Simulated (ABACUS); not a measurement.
The system is InAgSe2.

```
In Ag Se
1.0
    -3.04500    3.04500    5.83500
     3.04500   -3.04500    5.83500
     3.04500    3.04500   -5.83500
In Ag Se
2 2 4
Direct
  0.25000 0.75000 0.50000
  0.50000 0.50000 0.00000
  0.75000 0.25000 0.50000
  0.00000 0.00000 0.00000
  0.12500 0.62500 0.00000
  0.87500 0.87500 0.50000
  0.62500 0.12500 0.00000
  0.37500 0.37500 0.50000
```

Base run:

* Program: ABACUS 3.10.1
* Functional: PBE
* Potentials or basis: PseudoDojo NC SR 0.4.1 PBE standard
* Cutoff: 1361 eV
* Density cutoff: 5442 eV
* Basis: DZP LCAO (the cutoffs set its grid)
* k mesh: 6 × 6 × 6
* Occupations: fermi-dirac, width 0.05 eV
* Spin: no spin polarisation

Its results: band gap on the k mesh 0.11 eV, direct; pressure 4.6 GPa; largest force 0.031 eV/Å.

**Question.** The run is repeated on the same cell with these changes: basis from DZP LCAO (the cutoffs set its grid) to TZDP LCAO (the cutoffs set its grid). What comes out?

**Answer.** Band gap on the k mesh none (metal or under the smearing width); pressure 4.1 GPa; largest force 0.041 eV/Å.

Caveats: the atomic orbitals were generated for these runs and aren't a published set; the cell's inner coordinates are idealised or old, which leaves forces on the atoms; the basis of atomic orbitals isn't converged, which shifts pressures, moduli and gaps; spin-orbit coupling is left out, which moves the levels of the heavy elements (some runs).

Of two timed runs behind this (PBE single point; inputs of 8 atoms), the shorter needed 50 s of wall time and the longer 55 s, on 4 MPI ranks of Intel Xeon Platinum 8488C (Sapphire Rapids). Launch command: `OMP_NUM_THREADS=1 mpirun -np 4 abacus > log`. The hosts were shared, so the times are rough.
